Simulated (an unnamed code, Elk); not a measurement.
# VIr: computed DOS

Space group Cmmm (No. 65). a = 5.750 Å, b = 6.728 Å, c = 2.819 Å, α = 90.00°, β = 90.00°, γ = 90.00°
```json
{"atom": "V", "site": "4g", "symmetry": "2mm", "x": "0.2970", "y": "0.0000", "z": "0.0000"}
{"atom": "Ir", "site": "4j", "symmetry": "m2m", "x": "0.5000", "y": "0.2835", "z": "0.5000"}
```

The runs use the primitive cell with vectors (2.875, -3.364, 0.000), (2.875, 3.364, 0.000), (0.000, 0.000, 2.819) Å, to which the k mesh refers.

The cell is the one relaxed in the Materials Project (mp-569250), not relaxed further here; entries there can be hypothetical.

Spin–orbit coupling is left out, though it moves levels of the heavy atoms by tenths of an eV or more.

Computed with DFT, PBE, all-electron APW+lo, Dirac cores, scalar-relativistic bands in Elk 11.2.3 with local patches.

Settings: a Γ-centred 7×7×10 k mesh, Fermi–Dirac smearing of 0.0816 eV, R·Kmax = 8 on the mean sphere radius, lmax = 10, no spin polarisation; the unnamed code's LAPW agrees with Elk's plain run of this crystal in finding no gap (where the two part, Elk's levels and gaps are left out).

States per eV and cell, averaged over 0.4 eV, from -9.4 to 6.6 eV, with energies (bin centres) from the Fermi level; empty bins are left out. The partial columns, the largest 4 alone, are parts inside the muffin-tin spheres by angular momentum, or the part between the spheres (interstitial), summed over atoms of an element.

```
E (eV)  total  Ir d   V d  interstitial  Ir p
  -9.3   0.01  0.00  0.00          0.01  0.00
  -8.9   0.10  0.00  0.00          0.06  0.00
  -8.5   0.20  0.00  0.00          0.12  0.00
  -8.1   0.30  0.00  0.00          0.17  0.00
  -7.7   0.41  0.01  0.00          0.23  0.01
  -7.4   0.56  0.03  0.01          0.32  0.01
  -7.0   0.66  0.05  0.01          0.36  0.02
  -6.6   1.01  0.14  0.04          0.51  0.02
  -6.2   1.95  0.47  0.13          0.87  0.03
  -5.8   2.93  1.05  0.25          1.17  0.04
  -5.4   4.14  1.91  0.37          1.48  0.05
  -5.0   5.14  2.61  0.46          1.71  0.08
  -4.7   5.01  2.65  0.48          1.55  0.09
  -4.3   4.92  2.65  0.53          1.45  0.11
  -3.9   4.14  2.20  0.48          1.20  0.11
  -3.5   4.33  2.42  0.55          1.13  0.08
  -3.1   4.78  2.72  0.67          1.15  0.09
  -2.7   5.26  3.03  0.75          1.21  0.11
  -2.3   5.43  3.05  0.81          1.25  0.14
  -2.0   4.27  2.12  0.79          1.04  0.16
  -1.6   3.55  1.50  0.81          0.93  0.18
  -1.2   3.34  1.23  0.96          0.86  0.18
  -0.8   4.07  1.17  1.62          0.98  0.18
  -0.4   4.29  0.76  2.40          0.91  0.11
   0.0   2.78  0.42  1.66          0.56  0.06
   0.4   2.60  0.58  1.50          0.43  0.03
   0.7   5.36  1.45  3.01          0.75  0.06
   1.1   6.69  1.87  3.77          0.85  0.08
   1.5   6.55  1.60  4.00          0.77  0.07
   1.9   4.72  1.03  3.02          0.52  0.05
   2.3   5.26  1.03  3.57          0.51  0.04
   2.7   4.98  0.98  3.41          0.46  0.04
   3.1   2.22  0.46  1.38          0.26  0.04
   3.4   1.44  0.28  0.78          0.24  0.06
   3.8   1.50  0.25  0.78          0.29  0.08
   4.2   1.31  0.22  0.61          0.29  0.09
   4.6   1.14  0.20  0.47          0.28  0.09
   5.0   0.99  0.17  0.37          0.26  0.09
   5.4   1.02  0.18  0.35          0.29  0.10
   5.8   1.04  0.17  0.32          0.31  0.10
   6.1   0.95  0.15  0.26          0.30  0.10
   6.5   0.85  0.13  0.21          0.28  0.10
```

Question: Which of the resolved shells contributes most within 0.3 eV of the Fermi level?

Answer: V d, with 59 % of all states there; Ir d follows with 17 %.

Question: Where is the centre of the filled Ir d states between -15 eV and the top of the filled states?

Answer: -3.37 eV from the Fermi level.

Wall time with 4 atoms in the input: unnamed code, 5.4 min, on one thread (processor not recorded). Time covers all that its run computed. The unnamed code was a development build.
